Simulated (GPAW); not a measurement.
A run of GPAW 26.7.0:

run.py

```python
import json
import numpy as np
from ase import Atoms
from ase.calculators.mixing import SumCalculator
from ase.constraints import FixSymmetry
from ase.filters import FrechetCellFilter
from ase.io import read, write
from ase.optimize import BFGS
from dftd3.ase import DFTD3
from phonopy import Phonopy
from phonopy.structure.atoms import PhonopyAtoms
from gpaw import GPAW, PW

atoms = read('HfS2.cif')

calc = GPAW(mode=PW(590),
            xc='RPBE',
            kpts={'size': (8, 8, 5), 'gamma': True},
            occupations={'name': 'fermi-dirac', 'width': 0.05},
            nbands=24,
            convergence={'density': 1e-06, 'eigenstates': 1e-09},
            random=True,
            maxiter=75,
            txt='gpaw.txt')
atoms.calc = SumCalculator([calc, DFTD3(method='rpbe', damping='d3bj')])
atoms.set_constraint(FixSymmetry(atoms))
BFGS(FrechetCellFilter(atoms), trajectory='relax.traj', logfile='-').run(fmax=0.005, steps=40)
atoms.set_constraint()
energy = atoms.get_potential_energy()
forces = atoms.get_forces()
stress = atoms.get_stress()
calc.write('gs.gpw')
write('result.traj', atoms)
print('Cell:', atoms.cell.cellpar().round(4))
print(atoms.get_scaled_positions().round(5))

def force_constants(scale):
    unit = PhonopyAtoms(symbols=atoms.get_chemical_symbols(), cell=atoms.cell[:] * scale**(1 / 3),
                        scaled_positions=atoms.get_scaled_positions())
    ph = Phonopy(unit, supercell_matrix=np.diag([1, 1, 1]), primitive_matrix=np.eye(3), symprec=1e-4)
    ph.generate_displacements(distance=0.02)
    forces = []
    for i, sc in enumerate(ph.supercells_with_displacements):
        a = Atoms(sc.symbols, cell=sc.cell, scaled_positions=sc.scaled_positions, pbc=True)
        c = GPAW(mode=PW(590),
                 xc='RPBE',
                 kpts={'size': (8, 8, 5), 'gamma': True},
                 occupations={'name': 'fermi-dirac', 'width': 0.05},
                 nbands=24,
                 convergence={'density': 1e-06, 'eigenstates': 1e-09},
                 random=True,
                 maxiter=75,
                 txt=f'disp-{scale:.3f}-{i:02d}.txt')
        a.calc = SumCalculator([c, DFTD3(method='rpbe', damping='d3bj')])
        f = a.get_forces()
        forces.append(f - f.mean(axis=0))
        print(f'displacement {i}: drift', f.mean(axis=0).round(5), flush=True)
    ph.forces = forces
    ph.produce_force_constants()
    ph.symmetrize_force_constants()
    return ph

qpoints = [[0.0, 0.0, 0.0]]
results = {}
for scale in [1.0]:
    ph = force_constants(scale)
    ph.run_qpoints(qpoints)
    nu = ph.qpoints.frequencies * 33.35641  # THz to cm^-1
    results[f'{scale:.3f}'] = nu.tolist()
    for qp, f in zip(qpoints, nu):
        print(scale, np.round(qp, 4), f.round(2))
json.dump(results, open('phonons.json', 'w'))
```

The input HfS2.cif:

```cif
data_HfS2
_cell_length_a 3.63966418
_cell_length_b 3.63966418
_cell_length_c 6.05556247
_cell_angle_alpha 90.00000000
_cell_angle_beta 90.00000000
_cell_angle_gamma 120.00000000
_space_group_name_H-M_alt 'P1'
_space_group_name_Hall 'P 1'
_space_group_IT_number 1
loop_
_space_group_symop_operation_xyz
'x,y,z'
loop_
_atom_site_label
_atom_site_type_symbol
_atom_site_symmetry_multiplicity
_atom_site_Wyckoff_symbol
_atom_site_fract_x
_atom_site_fract_y
_atom_site_fract_z
_atom_site_occupancy
Hf1 Hf 1 a 0.0000000000 0.0000000000 0.0000000000 1
S1 S 1 a 0.3333333333 0.6666666667 0.2360479500 1
S2 S 1 a 0.6666666667 0.3333333333 0.7639520500 1
```

Potentials or basis: the program's PAW data sets (release 1.2.1) made for this functional, pw.

Run with:

```bash
$ OMP_NUM_THREADS=1 python run.py
```

Hardware: 1 thread of Intel(R) Xeon(R) Platinum 8259CL CPU @ 2.50GHz (Skylake/Cascade Lake) (shared host).

Q: How long does it take, and how much memory?

A: Run time: 17 min on 1 thread of Intel(R) Xeon(R) Platinum 8259CL CPU @ 2.50GHz (Skylake/Cascade Lake) (shared host), peak memory 0.6 GiB. Counts: scf iterations 210, plane waves 2273, bands 24, k points 40.
